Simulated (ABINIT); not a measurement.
TiSe2:

```
CELL_PARAMETERS angstrom
3.53600 0.00000 0.00000
-1.76800 3.06227 0.00000
0.00000 0.00000 6.00400
ATOMIC_POSITIONS crystal
Se 0.66667 0.33333 0.74480
Se 0.33333 0.66667 0.25520
Ti 0.00000 0.00000 0.00000
```

- Program: ABINIT 10.8.3 (patched build)
- Task: relaxation of cell and atoms
- Functional: LDA
- Potentials or basis: PseudoDojo NC SR LDA v0.4.1 standard
- Cutoff: 1170 eV
- k mesh: 7 × 7 × 4
- Occupations: fermi-dirac, width 0.05 eV
- Spin: no spin polarisation

At the start: pressure -4.8 GPa; volume 21.67 Å³/atom.

How do energy, volume and symmetry change on relaxing?

Over 10 steps the energy falls by 25.3 meV/atom and the volume is 19.76 Å³/atom (-8.8 %); space group P-3m1 (No. 164, to 0.05 Å).

The path:
| step | energy change (eV) | largest force (eV/Å) | pressure (GPa) | volume (Å³) |
| --- | --- | --- | --- | --- |
| 1 | 0.0000 | 0.2718 | -4.83 | 65.01 |
| 2 | -0.0266 | 0.1044 | -3.57 | 64.06 |
| 3 | -0.0555 | 0.3303 | 0.04 | 61.58 |
| 4 | -0.0576 | 0.2925 | -0.09 | 61.55 |
| 5 | -0.0678 | 0.0434 | -0.27 | 60.61 |
| 6 | -0.0683 | 0.0462 | -0.18 | 60.48 |
| 7 | -0.0737 | 0.0584 | 0.66 | 59.12 |
| 8 | -0.0752 | 0.0353 | 0.48 | 59.05 |
| 9 | -0.0759 | 0.0009 | 0.00 | 59.30 |
| 10 | -0.0759 | 0.0000 | 0.00 | 59.29 |

Final structure:
```
Se Ti
1.0
     3.44112    0.00000    0.00000
    -1.72056    2.98010    0.00000
     0.00000    0.00000    5.78206
Se Ti
2 1
Direct
  0.66667 0.33333 0.73470
  0.33333 0.66667 0.26530
  0.00000 0.00000 0.00000
```

Run time: the LDA cell relaxation behind this (3 atoms in its input) took 10 min of wall time on 4 MPI ranks of Arm Neoverse V1. Command: `mpirun --bind-to none -np 4 abinit run.abi > log 2>&1`. The host was shared with other jobs, which can slow a run.
